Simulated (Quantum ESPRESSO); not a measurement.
Runs of Quantum ESPRESSO 7.5 on TiNi. Symmetry: Pm-3m, No. 221, cubic system. The conventional cell has a = 2.988 Å, b = 2.988 Å, c = 2.988 Å, α = 90.00°, β = 90.00°, γ = 90.00°. Ni (site symmetry m-3m) is surrounded by 8 Ti at 2.59 Å. Ti (site symmetry m-3m) has 8 Ni at 2.59 Å as nearest neighbours. The cell comes from a database or a generator and needn't be the stable form of this composition.

| level | ASE optimiser | dispersion computed by | rVV10 parameter b | gap on the mesh (eV) | pressure (GPa) | moment (μB) | relaxed volume (Å³/atom) |
| --- | --- | --- | --- | --- | --- | --- | --- |
| PBEsol+D4 | BFGS | dftd4 4.3.1 through ASE | - | none | 0.1 | 0.00 | 12.93 |
| PBEsol | BFGS | - | - | none | 0.0 | 0.00 | 13.09 |
| PBEsol+D3(BJ) | FIRE | - | - | none | 0.1 | 0.00 | (a) |
| PBEsol+rVV10 | LBFGS | - | 6.3 | none | 0.2 | 0.00 | (b) |
| PBEsol+D3 | FIRE | - | - | none | 0.2 | 0.00 | 12.78 |

Alike in all rows: task relaxation of cell and atoms; potentials or basis GBRV 1.5 PBEsol; spin collinear, ferromagnetic start; cell relaxed; k mesh 9 × 9 × 9; cutoff (eV) 612; smearing fermi-dirac 0.05 eV.

Fill in the values left out.

(a) 12.70; (b) 12.80.

Caveats: pairwise dispersion overbinds metals, which lowers pressure and volume (some runs); rVV10's parameter b was fitted to another functional (some runs).

A gap of «none» marks a metal or a gap under the smearing width.

Time and hardware: 5 timed runs behind this (inputs of 2 atoms) took 3 to 8.4 min of wall time each (median 3.1 min), on 2 MPI ranks of Intel Xeon at 2.5 GHz (Skylake/Cascade Lake). For example: PBEsol cell relaxation, 3 min; PBEsol+D4 cell relaxation, 3.1 min; PBEsol+D3 cell relaxation, 7.8 min; PBEsol+D3(BJ) cell relaxation, 8.4 min. This isn't a like-for-like benchmark. The hosts were shared with other jobs, which can slow a run.
